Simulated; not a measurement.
BaSn$_{2}$: the relaxed cell by functional

The starting cell is an entry of the Crystallography Open Database, a measured cell (2008, 293 K):

```
CELL_PARAMETERS angstrom
4.65200 0.00000 0.00000
-2.32600 4.02875 0.00000
0.00000 0.00000 5.54600
ATOMIC_POSITIONS crystal
Ba 0.00000 0.00000 0.50000
Sn 0.66667 0.33333 0.89694
Sn 0.33333 0.66667 0.10306
```

Atoms and cell were relaxed at zero pressure with plane-wave PAW DFT (one set of PAW datasets, made under PBE, for all functionals; 420 eV; 8×8×6 Γ-centred mesh, fermi-dirac occupations of width 0.100 eV; no spin polarisation, no spin-orbit coupling, no dispersion correction), keeping the symmetry (P-3m1, No. 164).

Problem. How do the functionals compare with each other and with the entry?

Solution. The relaxed conventional cells:

```csv
functional,a (Å),c (Å),volume (Å³/atom),formation energy (eV/atom)
LDA,4.639,5.338,33.17,-0.663
PBEsol,4.687,5.414,34.33,-0.631
PBE,4.760,5.566,36.41,-0.600
the entry,4.652,5.546,34.65,–
```

LDA gives the smallest volume and PBE the largest, 9.8 % more, the usual order, since LDA overbinds and PBE's gradient terms loosen the lattice. Against the entry's volume: LDA -4.3 %, PBEsol -0.9 %, PBE +5.1 %; PBEsol comes nearest. The formation energies span 0.06 eV an atom, lowest under LDA.

Caveats: each relaxation keeps the start's symmetry, so a distorted cell may lie lower; computed cells are at 0 K with fixed nuclei, while the entry holds thermal expansion, often some tenths of a per cent in volume and more in soft crystals; formation energies are at zero smearing against the elements' usual phases under the same functional, gases as free molecules, uncorrected.

Cost: 4 timed runs behind this (inputs of 3 atoms) needed 26 to 48 s of wall time each, on 2 threads of Arm Neoverse N1. Launch command: `dft run input.yaml --threads 2 --pin off --max-ram 5632MiB --backend cpu --events-out ev --progress --plain --runs-dir out`. The hosts were shared, so the times are rough. The program was a development build.
